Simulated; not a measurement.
Fe under changes of volume

One of the cells (12.172 Å³/atom); the others are scaled copies at fixed shape and fractional positions:

```xyz
2
Lattice="2.4154 0.0000 0.0000 1.2013 2.3587 0.0000 0.0073 -0.0002 4.2731" Properties=species:S:1:pos:R:3 pbc="T T T"
Fe    0.6084    0.5412    1.0683
Fe    3.0155    1.8173    3.2048
```

This isn't the form of Fe at room conditions, which is bcc.

| Quantity | Value |
| --- | --- |
| Program | unnamed code |
| Functional | PBEsol |
| Potentials or basis | built-in PAW |
| Cutoff | 420 eV (not typed: the program's choice for these potentials) |
| k mesh | 12 × 11 × 6 |
| Occupations | fermi-dirac, width 0.05 eV |
| Spin | collinear spin, ferromagnetic start |
| Starting moments | [3.0, 3.0] μB |

```csv
volume (Å³/atom),energy over the lowest point (meV/atom),pressure (GPa),moment (μB per cell),largest force (eV/Å)
11.442,0.00,-3.5,4.69,0.079
11.685,7.71,-6.6,4.80,0.079
11.929,19.84,-9.4,4.91,0.079
12.172,?,?,?,?
12.415,55.91,-13.9,5.11,0.076
12.659,78.43,-15.8,5.20,0.073
12.902,103.76,-17.6,5.27,0.069
```

Task: What does the run at 12.172 Å³/atom give?

Result: Energy over the lowest point 36.14 meV/atom; pressure -11.9 GPa; moment 5.00 μB per cell; largest force 0.077 eV/Å.

Worked out: A Birch-Murnaghan fit of order 3 (a polynomial in V^(-2/3)) to the other rows has its minimum at 11.22 Å³/atom, just outside them, with B0 = V·E''(V) = 182 GPa and B' = 5.5 at fixed shape and positions, which overstates the stiffness. It gives 36.14 meV/atom at 12.172 Å³/atom, against the run's 36.14, and -dE/dV = -11.9 GPa, against -11.9. A parabola through the other rows of the moment, of slope 0.402 μB per Å³/atom there, gives 5.01 μB, against the run's 5.00.

Energies are extrapolated to zero smearing.

Caveats: the PAW data sets come from PBE, with cores solved anew for the run's functional, which leaves a small shift of forces and pressure.

Timing: 7 timed runs behind this (PBEsol single point; inputs of 2 atoms) took 20 to 30 s of wall time each (median 22 s), on one thread of Intel Xeon at 2.3 GHz. Launch command: `dft run input.yaml --threads 1 --pin off --max-ram 3584MiB --backend cpu --events-out ev --progress --plain --runs-dir out`. The hosts were shared with other jobs. The program was a development build.
